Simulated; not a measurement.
BaSi$_{2}$: the relaxed cell by functional

The starting cell is an entry of the Crystallography Open Database (1977):

```
Ba Si
1.0
     4.04700    0.00000    0.00000
    -2.02350    3.50480    0.00000
     0.00000    0.00000    5.33000
Ba Si
1 2
Direct
  0.00000 0.00000 0.00000
  0.33333 0.66667 0.43200
  0.66667 0.33333 0.56800
```

Atoms and cell were relaxed at zero pressure with plane-wave PAW DFT (one set of PAW datasets, made under PBE, for all functionals; 420 eV; 9×9×6 Γ-centred mesh, fermi-dirac occupations of width 0.100 eV; no spin polarisation, no spin-orbit coupling, no dispersion correction), keeping the symmetry (P-3m1, No. 164).

Problem. Which functional gives the smallest cell, and how wide is the spread?

Solution. The relaxed conventional cells:

```tsv
functional	a (Å)	c (Å)	volume (Å³/atom)	formation energy (eV/atom)
LDA	4.006	5.154	23.88	-0.455
PBEsol	4.037	5.198	24.45	-0.434
PBE	4.073	5.339	25.57	-0.369
the entry	4.047	5.330	25.20	–
```

LDA gives the smallest volume and PBE the largest, 7.1 % more, the usual order, since LDA overbinds and PBE's gradient terms loosen the lattice. Against the entry's volume: LDA -5.3 %, PBEsol -3.0 %, PBE +1.5 %; PBE comes nearest. The formation energies span 0.09 eV an atom, lowest under LDA.

Caveats: each relaxation keeps the start's symmetry, so a distorted cell may lie lower; computed cells are at 0 K with fixed nuclei, while the entry holds thermal expansion, often some tenths of a per cent in volume and more in soft crystals; formation energies are at zero smearing against the elements' usual phases under the same functional, gases as free molecules, uncorrected.

Timing: 4 timed runs behind this (inputs of 3 atoms) took 11 to 24 s of wall time each, on 2 threads of Intel Xeon Platinum 8259CL (Skylake/Cascade Lake). Launch command: `dft run input.yaml --threads 2 --pin off --max-ram 5632MiB --backend cpu --events-out ev --progress --plain --runs-dir out`. The hosts were shared, and the program was a development build.
